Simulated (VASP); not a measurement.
# Na2PdC2 (P-3m1) in VASP: single point with LDA

Aim: the single point of Na2PdC2 with LDA.

Program: VASP 6.6.1. These are calculated values, not measurements. Logs are shortened: lines on timing, memory, paths and dates and some standing lists are left out, and cuts for length are marked.

### 1 The crystal as given

Symmetry: P-3m1, No. 164, trigonal system. The conventional cell has a = 4.512 Å, b = 4.512 Å, c = 5.283 Å, α = 90.00°, β = 90.00°, γ = 120.00°. Na (site symmetry 3m) has 3 C at 2.66 Å and 3 Pd at 3.00 Å as nearest neighbours. Pd (site symmetry -3m) has 2 C at 2.01 Å as nearest neighbours. C (site symmetry 3m) has 1 C at 1.27 Å as nearest neighbours.

The cell comes from a database or a generator and needn't be the stable form of this composition.

### 2 Single point, LDA

Input file INCAR:

```
SYSTEM = Na2PdC2
PREC = Accurate ; ENCUT = 520
EDIFF = 1E-6 ; ISMEAR = 0
SIGMA = 0.1 ; LREAL = .FALSE.
LASPH = .TRUE. ; NELM = 100
ALGO = Normal ; ISIF = 2
LWAVE = .FALSE. ; LCHARG = .FALSE.
GGA = CA ; NBANDS = 24
```

Input file KPOINTS:

```
Automatic mesh
0
G
  6 6 4
  0 0 0
```

Input file POSCAR:

```
Na2PdC2
1.0
    4.5120982198      0.0000000000      0.0000000000
   -2.2560491099      3.9075916827      0.0000000000
    0.0000000000      0.0000000000      5.2830010000
Na Pd C
2 1 2
Direct
    0.3333333300      0.6666666700      0.7201010000
    0.6666666700      0.3333333300      0.2798990000
    0.0000000000      0.0000000000      0.0000000000
    0.0000000000      0.0000000000      0.6200800000
    0.0000000000      0.0000000000      0.3799200000
```

Potentials or basis: VASP PAW LDA potentials, release 64 (Na_pv, Pd, C).

The run is started by

```bash
$ cat potpaw_LDA.64/Na_pv/POTCAR potpaw_LDA.64/Pd/POTCAR potpaw_LDA.64/C/POTCAR > POTCAR
$ mpirun -np 1 vasp_std > vasp.out
```

OUTCAR:

```text
SYSTEM = Na2PdC2
   PREC = Accurate
   ENCUT = 520
   EDIFF = 1E-6
   ISMEAR = 0
   LREAL = .FALSE.
   LASPH = .TRUE.
   NELM = 100
   ISIF = 2
   GGA = CA

 ion  position               nearest neighbor table
   1  0.333  0.667  0.720-   3 3.00   3 3.00   3 3.00
   2  0.667  0.333  0.280-   3 3.00   3 3.00   3 3.00
   3  0.000  0.000  0.000-   4 2.01   5 2.01   1 3.00   2 3.00   1 3.00   2 3.00   2 3.00   1 3.00

   4  0.000  0.000  0.620-   5 1.27   3 2.01
   5  0.000  0.000  0.380-   4 1.27   3 2.01

  LATTYP: Found a hexagonal cell.
 ALAT       =     4.5120982198
 C/A-ratio  =     1.1708523934

  Lattice vectors:

 A1 = (   4.5120982198,   0.0000000000,   0.0000000000)
 A2 = (  -2.2560491099,   3.9075916827,   0.0000000000)
 A3 = (   0.0000000000,   0.0000000000,   5.2830010000)

Analysis of symmetry for initial positions (statically):
=====================================================================
 Subroutine PRICEL returns:
 Original cell was already a primitive cell.

 Routine SETGRP: Setting up the symmetry group for a
 hexagonal supercell.

 Subroutine GETGRP returns: Found 12 space group operations
 (whereof 12 operations were pure point group operations)
 out of a pool of 24 trial point group operations.

The static configuration has the point symmetry D_3d.

Analysis of symmetry for dynamics (positions and initial velocities):
=====================================================================
 Subroutine PRICEL returns:
 Original cell was already a primitive cell.

 Routine SETGRP: Setting up the symmetry group for a
 hexagonal supercell.

 Subroutine GETGRP returns: Found 12 space group operations
 (whereof 12 operations were pure point group operations)
 out of a pool of 24 trial point group operations.

The dynamic configuration has the point symmetry D_3d.

 Subroutine INISYM returns: Found 12 space group operations
 (whereof 12 operations are pure point group operations),
 and found     1 'primitive' translations

----------------------------------------------------------------------------------------

                                     Primitive cell

  volume of cell :      93.1469

[... 91 lines left out ...]
   ENCUT  =  520.0 eV  38.22 Ry    6.18 a.u.   8.39  8.39  9.82*2*pi/ulx,y,z
   NELM   =    100;   NELMIN=  2; NELMDL= -5     # of ELM steps
   EDIFF  = 0.1E-05   stopping-criterion for ELM
   LREAL  =      F    real-space projection
   EDIFFG = 0.1E-04   stopping-criterion for IOM
   NSW    =      0    number of steps for IOM
   IBRION =     -1    ionic relax: 0-MD 1-quasi-New 2-CG
   NFREE  =      0    steps in history (QN), initial steepest desc. (CG)
   ISIF   =      2    stress and relaxation
   ISYM   =      2    0-nonsym 1-usesym 2-fastsym
   POTIM  = 0.5000    time-step for ionic-motion
   TEBEG  =    0.0;   TEEND  =   0.0 temperature during run
   PSTRESS=    0.0 pullay stress
   NELECT =      32.0000    total number of electrons
   NUPDOWN=      -1.0000    fix difference up-down
   EMIN   =  10.00;   EMAX   =-10.00  energy-range for DOS
   EFERMI =   0.00;   METHOD = LEGACY
   ISMEAR =     0;   SIGMA  =   0.10  broadening in eV -4-tet -1-fermi 0-gaus
   EFERMI_NEDOS =   21; number of points for ismear=-14 and -15
   IALGO  =     38    algorithm
   IMIX   =      4    mixing-type and parameters
     AMIX     =   0.40;   BMIX     =  1.00
     AMIX_MAG =   1.60;   BMIX_MAG =  1.00
  volume/ion in A,a.u.               =      18.63       125.72
  Fermi-wavevector in a.u.,A,eV,Ry     =   1.146574  2.166710 17.886648  1.314632
  Thomas-Fermi vector in A             =   2.283258
   LORBIT       =      0    0 simple, 1 ext, 2 COOP (PROOUT), +10 PAW based schemes
   GGA     = CA    functional components
   LHFCALC =     F    Hartree Fock is set to
   AEXX    =    0.0000 exact exchange contribution
   IVDW    =     0    specifies the selected vdW correction
   LEPSILON=     F    determine dielectric tensor
   LRPA    =     F    only Hartree local field effects (RPA)
 non-spin polarized calculation
 Gauss-broadening in eV      SIGMA  =   0.10
  energy-cutoff  :      520.00
  volume of cell :       93.15
 maximum number of plane-waves:      2552
 NGX is ok and might be reduce to    36
   NGX = 17   NGY = 17   NGZ = 19

 number of electron      32.0000011 magnetization

 Free energy of the ion-electron system (eV)
  ---------------------------------------------------
  ext. energy  EPLUGINS =         0.00000000
  ---------------------------------------------------
  free energy    TOTEN  =       -29.04087829 eV

  energy without entropy =      -29.04087829  energy(sigma->0) =      -29.04087829

 E-fermi :   1.5772     XC(G=0):  -8.9637

 val. band max:        1.1838032587   @ k =   0.0000   0.0000   0.5000
 cond. band min:       1.9670153102   @ k =   0.5000   0.0000   0.5000
 fundamental gap:      0.7832120515
 Fermi energy:         1.5771536679

 k-point     1 :       0.0000    0.0000    0.0000
  band No.  band energies     occupation
      1     -21.8279      2.00000
      2     -21.7951      2.00000
      3     -21.7823      2.00000
      4     -21.7823      2.00000
      5     -21.7681      2.00000
      6     -21.7681      2.00000
[... 637 lines left out ...]
     23       8.0577      0.00000
     24       9.9102      0.00000

------------------------ aborting loop because EDIFF is reached ----------------------------------------

  FORCE on cell =-STRESS in cart. coord.  units (eV):
  Direction    XX          YY          ZZ          XY          YZ          ZX
  --------------------------------------------------------------------------------------
  -------------------------------------------------------------------------------------
  Total       -1.5900197     -1.5900197     -4.4232975      0.0000000      0.0000000     -0.0000000
  in kB      -27.3492024    -27.3492024    -76.0831213      0.0000000      0.0000000     -0.0000000
  external PRESSURE =     -43.5938420 kB  Pullay stress =       0.0000000 kB

 VOLUME and BASIS-vectors are now :
 -----------------------------------------------------------------------------
  energy-cutoff  :      520.00
  volume of cell :       93.15
      direct lattice vectors                 reciprocal lattice vectors
     4.512098220  0.000000000  0.000000000     0.221626381  0.127956051  0.000000000
    -2.256049110  3.907591683  0.000000000     0.000000000  0.255912102  0.000000000
     0.000000000  0.000000000  5.283001000     0.000000000  0.000000000  0.189286354

 POSITION                                       TOTAL-FORCE (eV/Angst)
 -----------------------------------------------------------------------------------
     -0.00000      2.60506      3.80429        -0.000000     -0.000000      0.051977
      2.25605      1.30253      1.47871        -0.000000      0.000000     -0.051977
      0.00000      0.00000      0.00000         0.000000      0.000000      0.000000
      0.00000      0.00000      3.27588         0.000000      0.000000      0.044771
      0.00000      0.00000      2.00712         0.000000     -0.000000     -0.044771
 -----------------------------------------------------------------------------------
    total drift:                                0.000000     -0.000000     -0.000000

  FREE ENERGIE OF THE ION-ELECTRON SYSTEM (eV)
  ---------------------------------------------------
  free  energy   TOTEN  =       -29.0408782875 eV

  energy  without entropy=      -29.0408782869  energy(sigma->0) =      -29.04087829
```

stdout:

```text
POSCAR found type information on POSCAR NaPdC
 POSCAR found :  3 types and       5 ions
 scaLAPACK will be used
 LDA part: xc-table for (Slater(with rela. corr.)+CA(PZ))
 , standard interpolation
 POSCAR, INCAR and KPOINTS ok, starting setup
 FFT: planning ... GRIDC
 FFT: planning ... GRID_SOFT
 FFT: planning ... GRID
 WAVECAR not read
 entering main loop
```

Run time: 16 s. Hardware: 1 thread of Intel Xeon 6975P-C (Granite Rapids), shared host; peak memory 0.21 GiB.

Results:

```
Free energy            : -29.0409 eV
Pressure               : -4.4 GPa
Largest force          : 0.052 eV/Å
Band gap on the k mesh : 0.78 eV, indirect (least direct gap 0.85 eV)
```

Forces on the atoms (eV/Å):
```
Na   0.000  0.000  0.052
Na   0.000  0.000 -0.052
Pd   0.000  0.000  0.000
C    0.000  0.000  0.045
C    0.000  0.000 -0.045
```

Levels at points of the mesh, in eV from the valence-band top:
```
           k point  band 12  band 13  band 14  band 15  band 16  band 17  band 18  band 19  band 20  band 21
(0.00, 0.00, 0.00)    -2.05    -1.86    -1.86    -1.14    -1.14     4.08     5.97     5.97     6.02     6.96
(0.50, 0.00, 0.00)    -2.06    -1.89    -1.39    -0.89    -0.24     2.62     4.75     5.37     5.82     6.34
(0.00, 0.00, 0.50)    -1.95    -1.14    -1.14     0.00     0.00     3.45     3.62     3.62     4.75     8.08
(0.50, 0.00, 0.50)    -1.38    -0.89    -0.47    -0.27    -0.07     0.78     3.12     5.12     5.76     6.25
```
